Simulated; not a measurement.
A point defect in SiC

Computed with an electronic-structure code, DFT PBE, scalar-relativistic, plane waves, PAW. (420 eV cutoff, 2×2×2 k-mesh, shifted by half a step, Gaussian smearing of 0.01 eV, collinear spin)

Host crystal, relaxed:

```yaml
crystal:
  lattice:
    - [3.09412, 0.00000, 0.00000]
    - [-1.54706, 2.67959, 0.00000]
    - [0.00000, 0.00000, 10.12934]
  atoms:
    - { symbol: Si, position: [0.66667, 0.33333, 0.93784] }
    - { symbol: Si, position: [0.33333, 0.66667, 0.43784] }
    - { symbol: Si, position: [0.00000, 0.00000, 0.68790] }
    - { symbol: Si, position: [0.00000, 0.00000, 0.18790] }
    - { symbol: C, position: [0.66667, 0.33333, 0.74981] }
    - { symbol: C, position: [0.33333, 0.66667, 0.24981] }
    - { symbol: C, position: [0.00000, 0.00000, 0.50045] }
    - { symbol: C, position: [0.00000, 0.00000, 0.00045] }
```

Supercell of 64 atoms, rows in host cell vectors: 1 -2 0; -3 -2 0; 0 0 -1. Atoms relax at the host's cell from a start displaced at random by 0.06 Å near the defect, so other minima may exist. The cell is small, so energies carry finite-size errors of tenths of an eV. The host's Kohn–Sham gap is 2.22 eV. Atoms are taken from and returned to the elements' standard states. Charged cells are corrected for image charges with the computed static dielectric tensor (mean 10.6) and aligned with the host's potential at far atoms (alignment terms reach 0.17 eV). No band-filling term is added, and the Fermi level counts from the host's valence band top.

Starting moments were lost in some runs.

The defect is a foreign atom on a Si site at (0.667, 0.333, 0.938) of the host cell.

```json
{"charge": "0", "E_f at the valence band top (eV)": "1.18", "over the neutral state (eV)": "0.00", "moment (μB)": "0.00", "largest move (Å)": "0.11", "atoms near the site": "1 C at 2.00 Å, 3 C at 2.01 Å"}
{"charge": "-1", "E_f at the valence band top (eV)": "3.67", "over the neutral state (eV)": "2.49", "moment (μB)": "1.00", "largest move (Å)": "0.16", "atoms near the site": "1 C at 2.02 Å, 3 C at 2.04 Å"}
```

Among the charges computed the stable one is 0 at the valence band top and stays so across the gap. In charge -1 the extra carrier would gain by moving to a band edge of the host, so it isn't bound in the gap. Other sites of the defect weren't tried.

(1) Which element is it? Judge by the nearest distance in charge 0 and covalent radii.
A. N
B. Zr
C. Ca
D. O
E. Ti

Answers

(1) E. The nearest neighbour is C at 2.00 Å, and the summed covalent radii with C are 2.52 Å for Ca, 1.47 Å for N, 1.42 Å for O, 2.36 Å for Ti, 2.51 Å for Zr, so Ti fits best. Bonds can miss such sums by a tenth of an ångström or more.

Cost: 3 runs of about 46 core-minutes in all, on Arm Neoverse V2 (shared hosts).